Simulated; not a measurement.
## ZrO2: F on an O site

These are results of an electronic-structure code, DFT PBE, scalar-relativistic, plane waves, PAW, not measurements. Run with 420 eV cutoff, 2×2×2 k-mesh, shifted by half a step, Gaussian smearing of 0.01 eV, collinear spin in charge 0 alone.

Host crystal, relaxed:

```
Zr O
1.0
     5.32379    0.00000    0.00000
     0.00000    5.09810    0.00000
     0.00000    0.00000    5.12797
Zr O
4 8
Direct
  0.03060 0.73424 0.74990
  0.53060 0.26576 0.74990
  0.96940 0.26576 0.24990
  0.46940 0.73424 0.24990
  0.22600 0.46540 0.50149
  0.36446 0.93496 0.60461
  0.86446 0.06504 0.60461
  0.72600 0.53460 0.50149
  0.13554 0.93496 0.10461
  0.77400 0.53460 0.00149
  0.63554 0.06504 0.10461
  0.27400 0.46540 0.00149
```

Supercell of 48 atoms, rows in host cell vectors: 1 -1 -1; -1 -1 1; -1 1 -1. Atoms relax at the host's cell, keeping the symmetry that the supercell leaves at the site. The cell is small, so energies carry finite-size errors of tenths of an eV. The host's Kohn–Sham gap is 3.85 eV. Atoms are taken from and returned to the elements' standard states. Charged cells are corrected for image charges with the computed static dielectric tensor (mean 29.0) and aligned with the host's potential at far atoms (alignment terms reach 0.05 eV; the program doubts the alignment in some charges, where it is up to 0.05 eV). No band-filling term is added, and the Fermi level counts from the host's valence band top.

Defect: F on an O site at (0.226, 0.465, 0.501) of the host cell.

(1) What is the formation energy of the neutral defect?

(2) Does the neutral defect carry a moment, and how do its surroundings relax?

(3) Charges +1, 0, -1 were computed. Which is stable where in the gap?

## Answers

(1) 1.47 eV.

(2) It changes the cell's moment by 1.00 μB. The nearest neighbours before are 2 Zr at 2.14 Å, 1 Zr at 2.29 Å, 1 Zr at 2.30 Å, 1 O at 2.56 Å; after relaxation the atoms near the site are 1 Zr at 2.25 Å, 1 Zr at 2.29 Å, 1 Zr at 2.40 Å, 1 Zr at 2.44 Å, 2 O at 2.53 Å, 1 O at 2.56 Å, 1 O at 2.63 Å, 1 O at 2.65 Å, 2 O at 2.78 Å; the largest move is 0.14 Å.

(3) Among the charges computed the stable one is +1 at the valence band top, changing to -1 at 3.73 eV. In charge 0 the cell has partly filled bands: a level of the defect may be part filled, the carrier may sit in the host's bands, or levels may cross between the k points, so transitions that involve it are doubtful. Other sites of the defect weren't tried. Levels between neighbouring charges: (+1/0) 3.79 eV, (0/-1) 3.66 eV.

Run times: 7 of the runs behind this (inputs of 2 to 48 atoms) needed 3.8 s to 11 min of wall time each (median 39 s), on 1 to 4 threads of Arm Neoverse V2 or Intel Xeon Platinum 8259CL (Skylake/Cascade Lake), where recorded. For example: PBE single point, 19 s on 4 threads; PBE relaxation (3 runs), 2 to 11 min each on 4 threads. Launch command of the longest: `dft run input.yaml --threads 4 --pin off --max-ram 10240MiB --backend cpu --events-out ev --progress --plain --runs-dir out`. Each time covers all that its run computed. Some machines were shared, so the times are rough. The program was a development build.
